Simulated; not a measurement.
# TaTi under changes of volume

One of the cells (17.573 Å³/atom); the others are scaled copies at fixed shape and fractional positions:

```
CELL_PARAMETERS angstrom
1.63288 -2.29749 0.00000
1.63288 2.29749 0.00000
0.00000 0.00000 4.68413
ATOMIC_POSITIONS crystal
Ta 0.00000 0.00000 0.00000
Ti 0.50000 0.50000 0.50000
```

The cell comes from a database or a generator and needn't be the stable form of this composition.

* Program: an electronic-structure code
* Functional: PBE
* Potentials or basis: built-in PAW
* Cutoff: 420 eV (not typed: the program's choice for these potentials)
* k mesh: 10 × 10 × 6
* Occupations: fermi-dirac, width 0.05 eV
* Spin: no spin polarisation

```tsv
volume (Å³/atom)	energy over the lowest point (meV/atom)	pressure (GPa)
16.518	41.83	11.9
16.870	20.19	8.1
17.221	6.46	4.6
17.573	0.00	1.4
17.924	?	?
18.276	6.61	-4.2
18.627	18.65	-6.7
```

Question: What does the run at 17.924 Å³/atom give?

Answer: Energy over the lowest point 0.23 meV/atom; pressure -1.5 GPa.

Worked out: A Birch-Murnaghan fit of order 3 (a polynomial in V^(-2/3)) to the other rows has its minimum at 17.74 Å³/atom with B0 = V·E''(V) = 148 GPa and B' = 3.2 at fixed shape and positions, which overstates the stiffness. It gives 0.22 meV/atom at 17.924 Å³/atom, against the run's 0.23, and -dE/dV = -1.5 GPa, against -1.5.

Energies are extrapolated to zero smearing.

Time and hardware: 7 timed runs behind this (PBE single point; inputs of 2 atoms) took 1.6 to 2.1 s of wall time each (median 2 s), on 2 threads of Arm Neoverse V2. Launch command: `dft run input.yaml --threads 2 --pin off --max-ram 5120MiB --backend cpu --events-out ev --progress --plain --runs-dir out`. The hosts were shared, so the times are rough. The program was a development build.
